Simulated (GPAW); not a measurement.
Crystal: GaAs.

```
CELL_PARAMETERS angstrom
3.99359 0.00000 0.00000
-1.99680 3.45855 0.00000
0.00000 0.00000 6.58611
ATOMIC_POSITIONS crystal
As 0.66667 0.33333 0.87402
As 0.33333 0.66667 0.37402
Ga 0.66667 0.33333 0.49998
Ga 0.33333 0.66667 0.99998
```

Measurements of this composition are mostly on another form, of space group No. 216.

Base run:

| Property | Result |
| --- | --- |
| Program | GPAW 26.7.0 |
| Functional | PBE |
| Potentials or basis | GPAW PAW data sets (gpaw-data 1.2.1) |
| Basis | fd |
| Grid spacing | 0.2 Å |
| k mesh | 6 × 6 × 3 |
| Occupations | fermi-dirac, width 0.05 eV |
| Spin | no spin polarisation |

Its results: band gap on the k mesh 0.54 eV, direct; largest force 0.025 eV/Å.

**Question.** The run is repeated on the same cell with these changes: potentials or basis from GPAW PAW data sets (gpaw-data 1.2.1) to JTH PAW 2.0, PBE; basis from fd to pw; valence electrons from 16 to 56. What comes out?

**Answer.** Band gap on the k mesh 0.46 eV, direct; largest force 0.018 eV/Å.

Caveats: the real-space grid adds noise to forces (some runs); the program truncates these outside data sets (some runs).

Of two timed runs behind this (PBE band structure; inputs of 4 atoms), the shorter needed 2.4 min of wall time and the longer 4.1 min, on one thread of Intel Xeon Platinum 8375C (Ice Lake). The hosts were shared with other jobs.
